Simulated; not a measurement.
**NbPS (database structure): how the settings move a relaxation**

How sensitive is a relaxation of NbPS (database structure) to its settings? A reference run comes first, then four runs with altered input.

Program: an electronic-structure code. Level of theory: reference: DFT r2SCAN, plane waves, PAW, scalar-relativistic, no spin polarisation. These are calculated values, not measurements.

### Step 1. The starting structure

Symmetry: Immm, No. 71, orthorhombic system. The conventional cell has a = 3.456 Å, b = 4.749 Å, c = 11.942 Å, α = 90.00°, β = 90.00°, γ = 90.00°. Nb (site symmetry mm2) has 4 P at 2.60 Å and 4 S at 2.60 to 2.62 Å and 1 Nb at 2.94 Å as nearest neighbours. P (site symmetry m2m) is surrounded by 2 P at 2.23 to 2.52 Å and 4 Nb at 2.60 Å. Around S (site symmetry mm2) lie 4 Nb at 2.60 to 2.62 Å.

As a file:

```cif
data_structure
_symmetry_space_group_name_H-M 'P 1'
_symmetry_Int_Tables_number 1
_cell_length_a 4.7495
_cell_length_b 3.4558
_cell_length_c 6.6540
_cell_angle_alpha 74.949
_cell_angle_beta 110.909
_cell_angle_gamma 90.000
_cell_volume 98.00
loop_
_atom_site_label
_atom_site_type_symbol
_atom_site_fract_x
_atom_site_fract_y
_atom_site_fract_z
_atom_site_occupancy
Nb1 Nb 0.62320 0.87680 0.24640 1
Nb2 Nb 0.37680 0.12320 0.75360 1
P1 P 0.23500 0.50000 0.00000 1
P2 P 0.76500 0.50000 0.00000 1
S1 S 0.21200 0.78800 0.42400 1
S2 S 0.78800 0.21200 0.57600 1
```

### Step 2. The reference run

The input, input.yaml:

```yaml
crystal:
  lattice:
    - [0.0, 0.0, 4.749492]
    - [3.455821, 0.0, 0.0]
    - [1.72791, 5.97079, -2.374746]
  atoms:
    - { symbol: Nb, position: [0.6232, 0.8768, 0.2464] }
    - { symbol: Nb, position: [0.3768, 0.1232, 0.7536] }
    - { symbol: P, position: [0.235, 0.5, 0.0] }
    - { symbol: P, position: [0.765, 0.5, 0.0] }
    - { symbol: S, position: [0.212, 0.788, 0.424] }
    - { symbol: S, position: [0.788, 0.212, 0.576] }
  symmetry: { tolerance: 0.0003 }
kpoints:
  mp_grid: { grid: [5, 5, 5], shift: [0, 0, 0] }
magnetization:
  spin_polarized: false
scf:
  occupations: { method: gaussian, width: 0.0267 }
hamiltonian:
  pseudopotentials: { kind: paw }
  xc: r2scan
basis:
  ecutwfc: 500
output:
  forces: true
  stress: true
  eigenvalues: true
relax:
  max_steps: 40
  cell: {}
```

The run is started by

```console
$ dft run input.yaml --threads 1 --pin off --max-ram 2560MiB --backend cpu --events-out ev --progress --plain --runs-dir out
```

The program printed, shortened:

```text
Warning: RAYON_NUM_THREADS=1 ignored (pool sized by the plan → 1); use --threads N
[...]
Pseudopotentials: kind: paw
Pseudopotential: Nb, paw, valence charge 13, recommended cutoff 500 eV (meta_gga), Nb.paw
Pseudopotential: P, paw, valence charge 5, recommended cutoff 500 eV (meta_gga), P.paw
Pseudopotential: S, paw, valence charge 6, recommended cutoff 500 eV (meta_gga), S.paw
Functional definition: r2SCAN
[...]
Crystal: 6 atoms, lattice volume = 98.001 Å³
Basis set: ecut = 500 eV, 2515 PW (Γ), exchange–correlation on 144×108×200 points (64 copies of the dense FFT grid, shifted against one another)
Bands: 30, of which v1, the nominal top of the filled ones, is band 24 counted from 1 (23 counted from 0)
Symmetry: 8 space group operations
Space group: Immm (ITA 71), of the structure as read, at distance tolerance 1.4e-3 Å
k-points: 27 of 125
[...]
SCF iter   1: F=—  HF=-12462.956560 eV  |F-HF|=—  |Δ(HF+E_count)|=         —  Δρ=1.19e-2  dr2=1.77e-1  dr2_τ=7.82e-2  ethr=1.77e-3  ⟨swp⟩=6.9  Hψ=3902  notcnv=0
[...]
relax step   1: F+E_penalty+E_count = -12463.02708022 eV  Δ(F+E_penalty+E_count) = +0.000e0 eV  max|allowed force component| = 2.479e-1 eV/Å  Δτ_max = 0.0000 Å  P = -0.631 GPa  Ω = 98.001 Å³  (7 SCF iters, dr2 threshold 1.00e-7 eV, accepted)
[...]
Fermi energy:    13.365286 eV
[...]
--- Forces (eV/Å), atoms counted from 1 ---
  atom   1  Nb     0.00000000    -0.00087782     0.00000000
  atom   2  Nb    -0.00000000     0.00087782    -0.00000000
  atom   3  P      0.00000000     0.00000000     0.00550210
  atom   4  P     -0.00000000     0.00000000    -0.00550210
  atom   5  S     -0.00000000     0.00143396    -0.00000000
  atom   6  S      0.00000000    -0.00143396     0.00000000
[...]
--- Stress (GPa, compression-positive) ---
       -0.005979       0.000000       0.000000
        0.000000      -0.030695      -0.000000
        0.000000      -0.000000       0.048085
  P = ⅓ Tr σ = 0.0038 GPa (0.038 kbar)
--- Band table (eV; the first three rows and the last of 27) ---
[...]
--- Relaxed structure (5 steps of the walk, 4 accepted, 1 SCFs on fresh bases) ---
  F+E_penalty+E_count = -12463.04478555 eV   max|allowed force component| = 5.502e-3 eV/Å   (the final SCF, on the basis selected at the relaxed cell)
  cell:  # Å, volume = 98.0333 Å³
    - [-4.960029459186799e-35, 0.0, 4.710241264914869]
    - [3.4929010511765046, 1.4624953528796503e-7, -3.609012072380871e-35]
    - [1.7464502760987246, 5.958598387370434, -2.3551206324574343]
  atoms:
    - { symbol: Nb, position: [0.6224734741354176, 0.8775265258645822, 0.24494694827083524] }
    - { symbol: Nb, position: [0.3775265258645824, 0.1224734741354177, 0.7550530517291648] }
    - { symbol: P, position: [0.23737688372193733, 0.49999999999999994, -1.6543612251060553e-24] }
    - { symbol: P, position: [0.7626231162780626, 0.49999999999999994, -1.6543612251060553e-24] }
    - { symbol: S, position: [0.21366861220179134, 0.7863313877982085, 0.4273372244035827] }
    - { symbol: S, position: [0.7863313877982085, 0.2136686122017914, 0.5726627755964171] }
```

Wall time 2.7 min (1 thread of Arm Neoverse N1, shared host); peak memory 0.62 GiB.

### Step 3. Changed: xc pbe, xc_grid 1

Edit input.yaml of step 2 so:

```diff
@@ -21,5 +21,6 @@
   pseudopotentials: { kind: paw }
-  xc: r2scan
+  xc: pbe
 basis:
   ecutwfc: 500
+  xc_grid: 1
 output:
```

The run is started by

```console
$ dft run input.yaml --threads 1 --pin off --max-ram 2560MiB --backend cpu --events-out ev --progress --plain --runs-dir out
```

The program printed, shortened:

```text
Warning: RAYON_NUM_THREADS=1 ignored (pool sized by the plan → 1); use --threads N
[...]
Pseudopotentials: kind: paw
Pseudopotential: Nb, paw, valence charge 13, recommended cutoff 420 eV (normal), Nb.paw
Pseudopotential: P, paw, valence charge 5, recommended cutoff 420 eV (normal), P.paw
Pseudopotential: S, paw, valence charge 6, recommended cutoff 420 eV (normal), S.paw
Functional definition: PBE
[...]
Crystal: 6 atoms, lattice volume = 98.001 Å³
Basis set: ecut = 500 eV, 2515 PW (Γ)
Bands: 30, of which v1, the nominal top of the filled ones, is band 24 counted from 1 (23 counted from 0)
Symmetry: 8 space group operations
Space group: Immm (ITA 71), of the structure as read, at distance tolerance 1.4e-3 Å
k-points: 27 of 125
[...]
SCF iter   1: F=—  HF=-12425.159679 eV  |F-HF|=—  |Δ(HF+E_count)|=         —  Δρ=5.47e-3  dr2=1.26e-2  ethr=1.77e-3  ⟨swp⟩=6.6  Hψ=4028  notcnv=0
[...]
--- Band table (eV; the first three rows and the last of 27) ---
[...]
--- Relaxed structure (7 steps of the walk, 7 accepted, 1 SCFs on fresh bases) ---
  F+E_penalty+E_count = -12425.17560025 eV   max|allowed force component| = 1.215e-3 eV/Å   (the final SCF, on the basis selected at the relaxed cell)
  cell:  # Å, volume = 98.3188 Å³
    - [-6.200036823983499e-36, -2.631822363511059e-108, 4.721312953991997]
    - [3.479325264852281, 1.456811102418511e-7, -4.511265090476089e-36]
    - [1.7396623818227905, 5.985199987382566, -2.3606564769959983]
  atoms:
    - { symbol: Nb, position: [0.6227303968445146, 0.8772696031554854, 0.2454607936890292] }
    - { symbol: Nb, position: [0.3772696031554854, 0.12273039684451476, 0.7545392063109708] }
    - { symbol: P, position: [0.23754436315020716, 0.5000000000000001, -1.0303115039277138e-44] }
    - { symbol: P, position: [0.7624556368497928, 0.5000000000000001, -3.30703201483309e-44] }
    - { symbol: S, position: [0.2131811077324234, 0.7868188922675766, 0.4263622154648468] }
    - { symbol: S, position: [0.7868188922675766, 0.21318110773242344, 0.5736377845351532] }
```

It took 1.8 min on 1 thread of Arm Neoverse N1, shared host; peak memory 0.41 GiB.

A change of functional puts the total energy on another scale; the final volume goes from 98.03 to 98.32 Å³. The numerical grids changed too. Cost: 1.8 min against 2.7 min.

### Step 4. Variant: mp_grid.grid [4, 4, 4], xc lda, hubbard.sites [{species: Nb, l: d, u_eff: 3.0}], hubbard.double_counting amf

Edit input.yaml of step 2 so:

```diff
@@ -14,3 +14,3 @@
 kpoints:
-  mp_grid: { grid: [5, 5, 5], shift: [0, 0, 0] }
+  mp_grid: { grid: [4, 4, 4], shift: [0, 0, 0] }
 magnetization:
@@ -21,3 +21,4 @@
   pseudopotentials: { kind: paw }
-  xc: r2scan
+  xc: lda
+  hubbard: { sites: [{ species: Nb, l: d, u_eff: 3.0 }], double_counting: amf }
 basis:
@@ -28,2 +29,6 @@
   eigenvalues: true
+  write_density: true
+  write_potential: true
+  elf: true
+  volumetric_format: npy
 relax:
```

The run is started by

```console
$ dft run input.yaml --threads 1 --pin off --max-ram 2560MiB --backend cpu --events-out ev --progress --plain --runs-dir out
```

The program printed, shortened:

```text
Warning: RAYON_NUM_THREADS=1 ignored (pool sized by the plan → 1); use --threads N
[...]
Nb: projections on atomic orbitals take those of the free atom [Ar 3d10] 4s2 4p6 4d4 5s1, of charge +0.00 (hamiltonian.pseudopotentials.projection_atoms); the dataset's partial waves leave at most 4.9e-6 of an orbital's norm unspanned inside its sphere
P: projections on atomic orbitals take those of the free atom [Ne] 3s2 3p3, of charge +0.00 (hamiltonian.pseudopotentials.projection_atoms); the dataset's partial waves leave at most 1.0e-7 of an orbital's norm unspanned inside its sphere
S: projections on atomic orbitals take those of the free atom [Ne] 3s2 3p4, of charge +0.00 (hamiltonian.pseudopotentials.projection_atoms); the dataset's partial waves leave at most 1.6e-7 of an orbital's norm unspanned inside its sphere
[...]
Pseudopotentials: kind: paw
[...]
--- Band table (eV; the first three rows and the last of 18) ---
[...]
Occupation matrices written to <dir>
--- Relaxed structure (5 steps of the walk, 5 accepted, 1 SCFs on fresh bases) ---
  F+E_penalty+E_count = -12082.09473883 eV   max|allowed force component| = 8.631e-3 eV/Å   (the final SCF, on the basis selected at the relaxed cell)
  cell:  # Å, volume = 93.7885 Å³
    - [-1.2400073647966999e-35, 0.0, 4.66438952962327]
    - [3.4412169777151242, 1.4408549696716293e-7, -9.022530180952178e-36]
    - [1.720608244204406, 5.843090546759563, -2.332194764811635]
  atoms:
    - { symbol: Nb, position: [0.6230602059879654, 0.8769397940120346, 0.24612041197593076] }
    - { symbol: Nb, position: [0.37693979401203465, 0.12306020598796558, 0.7538795880240693] }
    - { symbol: P, position: [0.23592805982216666, 0.5, -3.308722450212111e-24] }
    - { symbol: P, position: [0.7640719401778333, 0.5, -3.308722450212111e-24] }
    - { symbol: S, position: [0.2122345811212048, 0.7877654188787953, 0.4244691622424096] }
    - { symbol: S, position: [0.7877654188787951, 0.2122345811212049, 0.5755308377575903] }
```

Run time: 70 s. Hardware: 1 thread of Arm Neoverse N1, shared host; peak memory 0.42 GiB.

After a change of functional the difference of the totals has no physical meaning; the final volume goes from 98.03 to 93.79 Å³. The k-point mesh and Hubbard U changed too.

### Step 5. Variant: occupations.method fermi_dirac, occupations.width 0.05

Edit input.yaml of step 2 so:

```diff
@@ -18,3 +18,3 @@
 scf:
-  occupations: { method: gaussian, width: 0.0267 }
+  occupations: { method: fermi_dirac, width: 0.05 }
 hamiltonian:
@@ -28,2 +28,6 @@
   eigenvalues: true
+  write_density: true
+  write_potential: true
+  elf: true
+  volumetric_format: npy
 relax:
```

The run is started by

```console
$ dft run input.yaml --threads 1 --pin off --max-ram 2560MiB --backend cpu --events-out ev --progress --plain --runs-dir out
```

The program printed, shortened:

```text
Warning: RAYON_NUM_THREADS=1 ignored (pool sized by the plan → 1); use --threads N
[...]
Pseudopotentials: kind: paw
Pseudopotential: Nb, paw, valence charge 13, recommended cutoff 500 eV (meta_gga), Nb.paw
Pseudopotential: P, paw, valence charge 5, recommended cutoff 500 eV (meta_gga), P.paw
Pseudopotential: S, paw, valence charge 6, recommended cutoff 500 eV (meta_gga), S.paw
Functional definition: r2SCAN
[...]
Crystal: 6 atoms, lattice volume = 98.001 Å³
Basis set: ecut = 500 eV, 2515 PW (Γ), exchange–correlation on 144×108×200 points (64 copies of the dense FFT grid, shifted against one another)
Bands: 30, of which v1, the nominal top of the filled ones, is band 24 counted from 1 (23 counted from 0)
Symmetry: 8 space group operations
Space group: Immm (ITA 71), of the structure as read, at distance tolerance 1.4e-3 Å
k-points: 27 of 125
[...]
--- Band table (eV; the first three rows and the last of 27) ---
[...]
--- Relaxed structure (6 steps of the walk, 5 accepted, 1 SCFs on fresh bases) ---
  F+E_penalty+E_count = -12463.05099444 eV   max|allowed force component| = 1.566e-3 eV/Å   (the final SCF, on the basis selected at the relaxed cell)
  cell:  # Å, volume = 98.0294 Å³
    - [2.1700128883942246e-35, 3.509096484681412e-108, 4.7108711904618765]
    - [3.4928697787501615, 1.4624822589564242e-7, 1.578942781666631e-35]
    - [1.7464346399266695, 5.95761639461366, -2.3554355952309383]
  atoms:
    - { symbol: Nb, position: [0.6226763950131736, 0.8773236049868263, 0.24535279002634738] }
    - { symbol: Nb, position: [0.3773236049868263, 0.12267639501317379, 0.7546472099736526] }
    - { symbol: P, position: [0.2376311399783099, 0.49999999999999994, 1.6543612251060553e-24] }
    - { symbol: P, position: [0.76236886002169, 0.49999999999999994, 1.6543612251060553e-24] }
    - { symbol: S, position: [0.21364286471842783, 0.7863571352815723, 0.42728572943685567] }
    - { symbol: S, position: [0.7863571352815719, 0.21364286471842797, 0.5727142705631441] }
```

Wall time 3.4 min (1 thread of Arm Neoverse N1, shared host); peak memory 0.62 GiB.

Changing the smearing leaves the energy as it was (+0.4 meV/atom).

### Step 6. Changed: ecutwfc 800 eV, xc_grid 3, f_tol 0.005, max_displacement 0.5

Edit input.yaml of step 2 so:

```diff
@@ -23,3 +23,4 @@
 basis:
-  ecutwfc: 500
+  ecutwfc: "800 eV"
+  xc_grid: 3
 output:
@@ -31 +32,3 @@
   cell: {}
+  f_tol: 0.005
+  max_displacement: 0.5
```

The run is started by

```console
$ dft run input.yaml --threads 1 --pin off --max-ram 2560MiB --backend cpu --events-out ev --progress --plain --runs-dir out
```

The program printed, shortened:

```text
Warning: RAYON_NUM_THREADS=1 ignored (pool sized by the plan → 1); use --threads N
[...]
Pseudopotentials: kind: paw
Pseudopotential: Nb, paw, valence charge 13, recommended cutoff 500 eV (meta_gga), Nb.paw
Pseudopotential: P, paw, valence charge 5, recommended cutoff 500 eV (meta_gga), P.paw
Pseudopotential: S, paw, valence charge 6, recommended cutoff 500 eV (meta_gga), S.paw
Functional definition: r2SCAN
[...]
Crystal: 6 atoms, lattice volume = 98.001 Å³
Basis set: ecut = 800 eV, 5031 PW (Γ), exchange–correlation on 135×96×192 points (27 copies of the dense FFT grid, shifted against one another)
Bands: 30, of which v1, the nominal top of the filled ones, is band 24 counted from 1 (23 counted from 0)
Symmetry: 8 space group operations
Space group: Immm (ITA 71), of the structure as read, at distance tolerance 1.4e-3 Å
k-points: 27 of 125
[...]
  P = ⅓ Tr σ = 0.0029 GPa (0.029 kbar)
--- Band table (eV; the first three rows and the last of 27) ---
[...]
--- Relaxed structure (6 steps of the walk, 5 accepted, 1 SCFs on fresh bases) ---
  F+E_penalty+E_count = -12463.05475821 eV   max|allowed force component| = 1.667e-3 eV/Å   (the final SCF, on the basis selected at the relaxed cell)
  cell:  # Å, volume = 98.0355 Å³
    - [-1.1625069044969061e-35, 0.0, 4.7110567777495]
    - [3.4929271206846666, 1.462506268314694e-7, -8.458622044642665e-36]
    - [1.7464633108922714, 5.957655824978547, -2.35552838887475]
  atoms:
    - { symbol: Nb, position: [0.6224733046495996, 0.8775266953504003, 0.2449466092991993] }
    - { symbol: Nb, position: [0.3775266953504004, 0.12247330464959971, 0.7550533907008008] }
    - { symbol: P, position: [0.23742673279399928, 0.5, 1.6543612251060553e-24] }
    - { symbol: P, position: [0.7625732672060007, 0.5, 1.6543612251060553e-24] }
    - { symbol: S, position: [0.21366646471269785, 0.7863335352873023, 0.4273329294253957] }
    - { symbol: S, position: [0.786333535287302, 0.213666464712698, 0.5726670705746041] }
```

Wall time 4.8 min (1 thread of Arm Neoverse N1, shared host); peak memory 0.7 GiB.

Changing the cutoff, numerical grids, convergence setting and walk settings moves the energy by -1.7 meV/atom.

### Step 7. All runs together

| run | ending | energy change | pressure (GPa) | gap (eV) | force (eV/Å) | cycles | time |
| --- | --- | --- | --- | --- | --- | --- | --- |
| reference | converged | 0 | 0.0 | 0.00 | 0.01 | - | 2.7 min |
| 1: xc pbe, xc_grid 1 | converged | not comparable | 0.0 | 0.00 | 0.00 | - | 1.8 min |
| 2: mp_grid.grid [4, 4, 4], xc lda, hubbard.sites [{species: Nb, l: d, u_eff: 3.0}], hubbard.double_counting amf | converged | not comparable | 0.0 | 0.00 | 0.01 | - | 70 s |
| 3: occupations.method fermi_dirac, occupations.width 0.05 | converged | +0.4 meV/atom (σ→0) | 0.0 | 0.00 | 0.00 | 42 | 3.4 min |
| 4: ecutwfc 800 eV, xc_grid 3, f_tol 0.005, max_displacement 0.5 | converged | -1.7 meV/atom | 0.0 | 0.00 | 0.00 | - | 4.8 min |

Times don't compare one to one where runs were asked for different outputs or read a saved state (see the inputs); cycles may leave out searches for a lower state.

A changed U is a change of model: its shifts are not errors of convergence.

The reference is no final answer either: it is run without spin, though an odd electron count or open d shells could carry moments; its mesh is coarse for a cell with so small a gap or none.
